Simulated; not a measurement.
Runs of the program on CuI. It takes space group P6_3mc (No. 186, hexagonal). Conventional cell: a = 4.310 Å, b = 4.310 Å, c = 7.090 Å, α = 90.00°, β = 90.00°, γ = 120.00°. I (site symmetry 3m) is surrounded by 4 Cu at 2.62 to 2.73 Å. Cu (site symmetry 3m) is surrounded by 4 I at 2.62 to 2.73 Å. Measurements of this composition are mostly on another form, of space group No. 216.

```tsv
task	level	potentials or basis	spin	U	cell	k mesh	cutoff (eV)	gap on the mesh (eV)	pressure (GPa)	largest force (eV/Å)
band structure	PBEsol	all-electron LAPW, scalar-relativistic	off	-	as given	5 × 5 × 3	263	0.99	-3.2	0.13
relaxation of cell and atoms	PBEsol	all-electron LAPW, scalar-relativistic	off	-	relaxed to 5 GPa	7 × 7 × 4	-	1.47	5.0	-
relaxation of cell and atoms	PBEsol	all-electron LAPW, scalar-relativistic	off	-	relaxed to 20 GPa	7 × 7 × 4	-	(b)	20.0	-
relaxation of cell and atoms	PBEsol	all-electron LAPW, scalar-relativistic	off	-	relaxed	7 × 7 × 4	-	1.22	0.0	-
band structure	PBEsol	all-electron LAPW, relativistic spinors	SOC, no magnetisation	-	as given	5 × 5 × 3	263	(a)	-3.1	0.13
density of states	PBEsol	all-electron LAPW, scalar-relativistic	off	-	as given	7 × 7 × 4	263	0.99	-3.2	0.13
density of states	PBEsol+U	all-electron LAPW, scalar-relativistic	off	Cu d U = 4 eV	as given	7 × 7 × 4	263	1.72	(c)	0.15
relaxation of cell and atoms	PBEsol	all-electron LAPW, scalar-relativistic	off	-	relaxed to 10 GPa	7 × 7 × 4	-	1.65	10.0	-
density of states	PBEsol+U	all-electron LAPW, scalar-relativistic	off	Cu d U = 6 eV	as given	7 × 7 × 4	263	1.96	-2.2	0.17
density of states	PBEsol+U	all-electron LAPW, scalar-relativistic	off	Cu d U = 8 eV	as given	7 × 7 × 4	263	2.15	-1.9	0.17
relaxation of cell and atoms	PBEsol	all-electron LAPW, scalar-relativistic	off	-	relaxed to 30 GPa	7 × 7 × 4	-	1.71	30.0	-
density of states	PBEsol+U	all-electron LAPW, scalar-relativistic	off	Cu d U = 2 eV	as given	7 × 7 × 4	263	1.40	-2.8	0.14
```

Alike in all rows: smearing fermi-dirac 0.05 eV; basis error allowed 0.002 eV/atom.

**Question.** Fill in the values left out.

**Answer.** (a) 0.85; (b) 1.90; (c) -2.5.

Caveats: spin-orbit coupling is left out, which moves the levels of the heavy elements (some runs); an odd mesh through Γ misses points on the zone boundary, where band edges often lie (some runs); the density of states is complete only up to the lowest level of the last band computed (some runs); U is the effective U less J, on atomic orbitals that reach past the spheres (some runs).

A k mesh can miss the band edges, and rows without SOC leave out spin-orbit coupling on I.

Cost: 12 timed runs behind this (inputs of 4 atoms) took 44 s to 4.4 min of wall time each (median 80 s), on 2 threads of Arm Neoverse V1 or Arm Neoverse V2. Of these: PBEsol band structure, 44 s; PBEsol cell relaxation (5 runs), 1.9 to 3.8 min each; PBEsol band structure with spin-orbit coupling, 4.4 min. Launch command: `dft run input.yaml --threads 2 --pin off --max-ram 8192MiB --backend cpu --events-out ev --progress --plain --runs-dir out`. The times give a sense of scale, and aren't a controlled comparison. The hosts were shared, so the times are rough. The program was a development build.
